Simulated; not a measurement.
How far is PAW off for CuAu?

```yaml
crystal:
  lattice:
    - [2.83685, 0.00000, 0.00000]
    - [0.00000, 2.83685, 0.00000]
    - [0.00000, 0.00000, 3.71830]
  atoms:
    - { symbol: Cu, position: [0.50000, 0.50000, 0.50000] }
    - { symbol: Au, position: [0.00000, 0.00000, 0.00000] }
```

Atoms are numbered in the order listed.

The cell comes from COD entry 9004223, which wasn't checked; take it as a given geometry. The listed cell was then made from it by scaling, straining or moving an atom.

No spin–orbit coupling, which matters for the heavy atoms here.

Levels of theory: DFT, r2SCAN, PAW with the program's default frozen-core files, scalar-relativistic; DFT, r2SCAN, all-electron LAPW, scalar-relativistic.

For PAW: a Γ-centred 13×13×10 k mesh, Fermi–Dirac smearing of 0.05 eV, cutoff 500 eV, no spin polarisation; the PAW files were made with PBE, and the program remakes their frozen cores for this functional. LAPW targets a basis error of 0.25 meV/atom. The runs share mesh, smearing and spin set-up. Plane-wave (PAW) pressures include the program's estimate of the Pulay term.

Stress and pressure are positive in compression.

The cell's volume is scaled by 1.04.

```
       quantity    PAW   LAPW
 pressure (GPa)  -4.23  -4.24
stress xx (GPa)  -4.26  -4.27
stress zz (GPa)  -4.17  -4.18
```

PAW's pressure differs from the LAPW value by about 0.01 GPa or less.

Of two timed runs behind this (inputs of 2 atoms), the shorter took 8.7 s of wall time and the longer 45 s, on one thread of Intel Xeon 6975P-C (Granite Rapids). Launch command: `dft run input.yaml --threads 1 --pin off --max-ram 2048MiB --backend cpu --events-out ev --progress --plain --runs-dir out`. The hosts were shared, so the times are rough. The program was a development build.
